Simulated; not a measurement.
Task: a comparison of functionals at one structure of BaMoO3, space group Pm-3m, with the DFT code, driven from Python. Give the script and its output. Use (first run): PBEsol, PAW, the default cutoff (420 eV here), 6×6×6 k-points, Fermi-Dirac smearing of 0.1 eV. The script varies functional: pbesol, lda, blyp.

```
CELL_PARAMETERS angstrom
4.04840 0.00000 0.00000
0.00000 4.04840 0.00000
0.00000 0.00000 4.04840
ATOMIC_POSITIONS crystal
Ba 0.50000 0.50000 0.50000
Mo 0.00000 0.00000 0.00000
O 0.00000 0.50000 0.00000
O 0.00000 0.00000 0.50000
O 0.50000 0.00000 0.00000
```

`run_xc.py`:
```python
"""One structure of BaMoO3 under several functionals."""

import csv

import dft as az

lattice = az.Lattice.of(
    (4.048399, 0.0, 0.0),
    (0.0, 4.048399, 0.0),
    (0.0, 0.0, 4.048399),
)
sites = [
    ("Ba", (0.5, 0.5, 0.5)),
    ("Mo", (0.0, 0.0, 0.0)),
    ("O", (0.0, 0.5, 0.0)),
    ("O", (0.0, 0.0, 0.5)),
    ("O", (0.5, 0.0, 0.0)),
]
bamoo3 = az.Crystal(lattice=lattice)
for symbol, position in sites:
    bamoo3 = bamoo3.atom(symbol, position)

model = bamoo3.calculation().kpoints(6).pseudopotentials("paw").occupations("fermi_dirac", width=0.1)

rows = []
for value in ["pbesol", "lda", "blyp"]:
    r = model.functional(value).run(threads=1, pin="off").report
    rows.append((value, r["free_energy_ev"] / len(r["lattice"]["sites"]), r["n_iterations"], r["n_kpoints"]))

with open("xc.csv", "w", newline="") as handle:
    writer = csv.writer(handle)
    writer.writerow(["functional", "F/atom (eV)", "iterations", "k-points"])
    writer.writerows([round(v, 5) if isinstance(v, float) else v for v in row] for row in rows)
print(open("xc.csv").read())
```

```console
$ python run_xc.py
DeckWarning: basis.ecutwfc = 420 eV, auto-derived from the records' recommended cutoffs: set by Ba (normal level)
functional,F/atom (eV),iterations,k-points
pbesol,-2489.49812,7,20
lda,-2458.69486,7,20
blyp,-2530.08254,7,20
```
(Warnings from the package without file and line.)

Reading the output:
- No spin polarisation was allowed.
- BLYP can be off by several per cent in the lattices of metals, and by several GPa in the pressure at a fixed cell.
- The mesh is modest for a metal, so energies can be off by several to tens of meV an atom and pressures by half a GPa or more; differences at equal mesh fare better.
- The structure comes from a database of computed cells and needn't be a stable or known phase.
- Total energies of different functionals can't be compared; pressures, moments and gaps at this one structure can.
- Run time: 5.1 s on 1 thread of Intel(R) Xeon(R) Processor @ 2.30GHz (shared host), peak memory 0.53 GiB.
